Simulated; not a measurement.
System: Nb$_{3}$Pb, a cell derived from the structure in space group 223 by a strain and random displacements, 8 atoms in the cell.

Computed with a development build, r²SCAN, all-electron LAPW, point nucleus.

k-mesh 2×2×2 Γ-centred; Fermi–Dirac smearing of 0.15 eV; no spin polarisation; no spin–orbit coupling.

```xyz
8
Lattice="5.3734 0.0330 -0.0362 0.0330 5.2948 -0.0924 -0.0362 -0.0924 5.2194" Properties=species:S:1:pos:R:3:forces:R:3 pbc="T T T" pressure_GPa=8.85
Nb    2.4099    4.2393    5.0588    0.5135   -0.0617    1.0792
Nb    3.9251    3.0231    2.4615   -0.0531   -0.7903    0.0315
Nb    5.1587    4.2350    4.9937   -0.5133   -0.3946    0.5858
Nb    3.7611    0.2267    2.5305   -0.8410    0.6980   -0.4702
Nb    1.0972    1.7176    1.2408    0.4768   -0.6563   -0.4128
Nb    1.0413    1.5983    3.8757   -0.4110   -0.8196   -0.3831
Pb    1.1192    4.1986    2.5319    0.6399    1.3257   -1.0815
Pb    3.7249    1.5305    5.0628    0.1882    0.6988    0.6510
```

Forces are in eV/Å.

```yaml
Largest_force: 1.827 eV/Å on Pb7
Smearing_term_TS: 72.8 meV/atom
Electrons_in_bands: 278
Irreducible_k-points: 8
CPU_time: roughly 16 core-minutes on a shared host
```

The k-mesh is coarse, so these values belong to this mesh and can lie far from the converged ones. Spin–orbit coupling is left out, which matters for 6p elements such as Tl, Pb and Bi.
